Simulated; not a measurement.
# What DFT gives for LiTi2O4

```
CELL_PARAMETERS angstrom
0.00000 4.25176 4.25176
4.25176 0.00000 4.25176
4.25176 4.25176 0.00000
ATOMIC_POSITIONS crystal
Li 0.00000 0.00000 0.00000
Li 0.25000 0.25000 0.25000
Ti 0.62500 0.62500 0.62500
Ti 0.12500 0.62500 0.62500
Ti 0.62500 0.62500 0.12500
Ti 0.62500 0.12500 0.62500
O 0.39000 0.39000 0.39000
O 0.42000 0.86000 0.86000
O 0.39000 0.39000 0.83000
O 0.86000 0.42000 0.86000
O 0.83000 0.39000 0.39000
O 0.86000 0.86000 0.86000
O 0.39000 0.83000 0.39000
O 0.86000 0.86000 0.42000
```

Method: PBE, no spin polarisation; PAW, plane waves to 420 eV, 7×7×7 Γ-centred mesh, fermi-dirac occupations (width 0.1342 eV), atoms fixed.

What do density and ELF say about some of the short contacts?

Ti–O at 2.01 Å: least valence density 0.63 e/Å³ and ELF 0.20 there. Li–O at 2.06 Å: least valence density 0.14 e/Å³ and ELF 0.03 there. Both are smooth PAW fields, read partly inside the augmentation spheres.

Where is the largest force?

The largest is on O9 (and as large on other atoms): 0.59 eV/Å, components (0.34, 0.34, -0.34). It makes 120° with the line to a nearest neighbour, Ti3 at 2.01 Å.

What is the formation energy?

-2.85 eV an atom against the elements' usual phases (free molecules for gases, crystals otherwise, with no correction for O₂ or N₂), so it is bound against them; other compounds may still compete. Relaxing would lower it.

What happens at the Fermi level?

It is a metal, with about 5.4 states/eV a cell as the mean within 0.25 eV of the Fermi level, mostly Ti d (87 %).

Is the cell too large or too small?

The pressure is 0.0 GPa (compression positive), so with the atoms held at these fractions the cell is close to zero pressure.

Give the Bader charges.

Bader charges in e: Li +0.90, Ti +2.09, O -1.27. In the mean Ti gives up most and O takes most.

Origin: a database entry at a rescaled volume. Caveats: many states at the Fermi level without spin polarisation, so a magnetic state may lie lower; the Fermi level lies in a narrow band between gaps, which spin or distortion may split; correlation that this level lacks may open a gap in such a compound.

The run behind this (14 atoms in its input) took 2.3 min (wall time) on one thread (processor not recorded). The program was a development build.
